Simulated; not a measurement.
**CaCl2: the effect of functional**

Crystal: CaCl2.

```
Ca Cl
1.0
     6.40524    0.00000    0.00000
     0.00000    6.40524    0.00000
     0.00000    0.00000    4.18433
Ca Cl
2 4
Cartesian
  0.0000 0.0000 0.0000
  3.2026 3.2026 2.0922
  1.2605 5.1447 2.0922
  1.9421 1.9421 0.0000
  5.1447 1.2605 2.0922
  4.4631 4.4631 0.0000
```

The cell comes from a database or a generator and needn't be the stable form of this composition.

Alike in all runs:

```yaml
Program: an electronic-structure code
Task: band structure
Potentials_or_basis: all-electron LAPW, scalar-relativistic
Basis_error_allowed: 0.002 eV/atom
k_mesh: 4 × 4 × 7
Occupations: fermi-dirac, width 0.05 eV
Spin: no spin polarisation
```

Problem. One run gave: gap on the mesh 5.92 eV; pressure -0.2 GPa. Which functional did it use?
A. PBEsol
B. r2SCAN
C. LDA

Solution. B.

| functional | cutoff | gap on the mesh (eV) | pressure (GPa) |
| --- | --- | --- | --- |
| PBEsol | 172 eV (chosen from the basis error) | 5.23 | -1.1 |
| LDA | 171 eV (chosen from the basis error) | 5.05 | -2.8 |
| r2SCAN | 172 eV (chosen from the basis error) | 5.92 | -0.2 |

Wall-clock times with 6 atoms in the input: LDA band structure, 23 s; PBEsol band structure, 23 s; r2SCAN band structure, 24 s. They ran on 4 threads of Intel Xeon at 2.5 GHz (Skylake/Cascade Lake). This isn't a like-for-like benchmark. The hosts were shared, so the times are rough. The program was a development build.
